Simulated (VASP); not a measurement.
A calculation with VASP 6.6.1 of TiS (native input, structure from a POSCAR):

Contents of INCAR:

```
SYSTEM = TiS
ALGO = Normal ; EDIFF = 1E-6
ENCUT = 520 ; GGA = CA
ISIF = 2 ; ISMEAR = 0
LASPH = .True. ; LCHARG = .True.
LELF = .True. ; LREAL = .False.
LVHAR = .True. ; LWAVE = .False.
NELM = 100 ; PREC = Accurate
SIGMA = 0.1
```

KPOINTS

```
k-points
0
Gamma
  9 9 8
  0 0 0
```

Contents of POSCAR:

```
TiS
1.0
    3.2671707815      0.0000000000      0.0000000000
   -1.6335853908      2.8294528953      0.0000000000
    0.0000000000      0.0000000000      3.2170621100
Ti S
1 1
Direct
    0.6666666667      0.3333333333      0.0000000000
    0.0000000000      0.0000000000      0.5000000000
```

Potentials or basis: VASP PAW LDA potentials, release 64 (Ti_sv, S).

Command:

```bash
$ cat potpaw_LDA.64/Ti_sv/POTCAR potpaw_LDA.64/S/POTCAR > POTCAR
$ mpirun -np 1 vasp_std > vasp.out
```

The cell comes from a database or a generator and needn't be the stable form of this composition.

Task: Write the same calculation in another form: ASE script, structure typed inline.

Result: As run:

run.py

```python
from ase import Atoms
from ase.calculators.vasp import Vasp
from ase.dft.bandgap import bandgap

atoms = Atoms(
    ['Ti', 'S'],
    cell=[[3.2671707815, 0.0, 0.0], [-1.6335853908, 2.8294528953, 0.0], [0.0, 0.0, 3.21706211]],
    scaled_positions=[[0.6666666667, 0.3333333333, 0.0], [0.0, 0.0, 0.5]],
    pbc=True,
)
calc = Vasp(
    directory='calc',
    xc='lda',
    pp='LDA',
    setups='recommended',
    prec='Accurate',
    encut=520,
    ediff=1e-07,
    ismear=0,
    sigma=0.1,
    lreal=False,
    lasph=True,
    nelm=100,
    algo='Fast',
    isif=2,
    lwave=False,
    lcharg=True,
    lelf=True,
    lvhar=True,
    kpts=[9, 9, 8],
    gamma=True,
    nbands=16,
)
atoms.calc = calc

print('energy (eV):', atoms.get_potential_energy())
print('free energy (eV):', atoms.get_potential_energy(force_consistent=True))
print('forces (eV/A):')
print(atoms.get_forces())
print('stress (eV/A^3, Voigt):', atoms.get_stress())
print('Fermi level (eV):', calc.get_fermi_level())
gap, top, bottom = bandgap(calc)
print('band gap (eV):', gap, 'from (spin, k, band)', top, 'to', bottom)
```

Potentials or basis: VASP PAW LDA potentials, release 64 (Ti_sv, S).

Run with:

```bash
$ python run.py
```

Both were run:

|  | native input, structure from a POSCAR | ASE script, structure typed inline |
| --- | --- | --- |
| Pressure | -9.0 GPa | -8.9 GPa |
| Band gap on the k mesh | none (metal or under the smearing width) | none (metal or under the smearing width) |

Keys that steer only the numerical path or the files written may differ.

Of two timed runs behind this (LDA single point; inputs of 2 atoms), the shorter took 13 s of wall time and the longer 34 s, on one MPI rank of Intel Xeon Platinum 8259CL (Skylake/Cascade Lake). The hosts were shared with other jobs.
